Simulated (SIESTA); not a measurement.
## CaPb in SIESTA: the effect of dispersion

CaPb, a slab with vacuum:

```
Ca Pb
1.0
     3.56664    0.00000    0.00000
     0.00000    5.84250    0.00000
     0.00000    0.00000   23.47479
Ca Pb
4 4
Cartesian
  0.0000 2.1773 7.5000
  0.0000 4.3546 10.3249
  0.0000 0.6894 13.1499
  0.0000 2.8667 15.9748
  1.7833 5.0986 7.5000
  1.7833 1.4334 10.3249
  1.7833 3.6107 13.1499
  1.7833 5.7880 15.9748
```

Alike in all runs:

```yaml
Program: SIESTA 5.4.2
Task: single point
Functional: PBE
Potentials_or_basis: PseudoDojo 0.4 standard (PBE files)
Basis: DZP (energy shift 0.003 Ry; two zetas on semicore shells; d shell added on Ca)
Grid_cutoff: 800 Ry
Energy_shift: 0.003 Ry
k_mesh: 8 × 5 × 1
Occupations: fermi-dirac, width 0.05 eV
Spin: no spin polarisation
```

| dispersion | largest force (eV/Å) |
| --- | --- |
| none | 0.35 |
| D3 | 0.35 |
| D3(BJ) | ? |
| D4 | 0.30 |

Question: What does the run with dispersion D3(BJ) give?

Answer: Largest force 0.31 eV/Å.

Wall-clock times with 8 atoms in the input: PBE+D3 single point, 4.5 min; PBE single point, 4.5 min; PBE+D3(BJ) single point, 4.6 min; PBE+D4 single point, 4.7 min. They ran on one thread of Arm Neoverse V2. Each time covers all that its run computed. The hosts were shared with other jobs, which can slow a run.
